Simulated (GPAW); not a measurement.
Here is a GPAW 26.7.0 calculation.

Contents of run.py:

```python
from ase.eos import EquationOfState
from ase.io import Trajectory
from ase.spacegroup import crystal
from ase.units import GPa
from gpaw import GPAW

# Sn 1a
# Se 2d
atoms = crystal(['Sn', 'Se'],
                basis=[[0.0, 0.0, 0.0],
                       [0.6666666667, 0.3333333333, 0.751]],
                spacegroup=164, setting=1,  # P-3m1
                cellpar=[3.811, 3.811, 6.136, 90.0, 90.0, 120.0],
                primitive_cell=True)

traj = Trajectory('eos.traj', 'w')
volumes, energies = [], []
for x in [0.94, 0.96, 0.98, 1.0, 1.02, 1.04, 1.06]:
    a = atoms.copy()
    a.set_cell(atoms.cell * x**(1 / 3), scale_atoms=True)
    calc = GPAW(mode='fd',
                h=0.16,
                xc='PBE',
                kpts={'size': (6, 6, 3), 'gamma': True},
                occupations={'name': 'fermi-dirac', 'width': 0.05},
                nbands=24,
                convergence={'density': 1e-05, 'energy': 1e-05},
                maxiter=150,
                txt=f'eos-{x:.2f}.txt')
    a.calc = calc
    energies.append(a.get_potential_energy(force_consistent=True))
    volumes.append(a.get_volume())
    calc.write(f'eos-{x:.2f}.gpw')
    traj.write(a)
    print(f'{x:.2f} {volumes[-1]:10.4f} A^3 {energies[-1]:14.6f} eV', flush=True)

v0, e0, B = EquationOfState(volumes, energies, eos='birchmurnaghan').fit()
print(f'V0 = {v0:.4f} A^3, E0 = {e0:.6f} eV, B0 = {B / GPa:.2f} GPa')
```

Potentials or basis: GPAW PAW data sets (gpaw-data 1.2.1), fd.

Launch:

```console
$ OMP_NUM_THREADS=1 python run.py
```

(1) Estimate the equilibrium volume.

(2) Predict the bulk modulus at fixed shape and positions.

Results:

(1) 27.96 Å³/atom (rough: see the caveat).

(2) 48 GPa (rough).

Caveat: the minimum lies near or beyond the end of the volumes run; the cell was scaled at fixed shape and fractional positions, which overstates the stiffness of a crystal with free parameters, most of all of layers and chains; this functional lacks dispersion, which binds the layers, so the pressure and a relaxed spacing across them are unreliable.

Cost: the PBE equation of state behind this (3 atoms in its input) took 4.5 min of wall time on one thread of Intel Xeon 6975P-C (Granite Rapids). The host was shared with other jobs, which can slow a run.
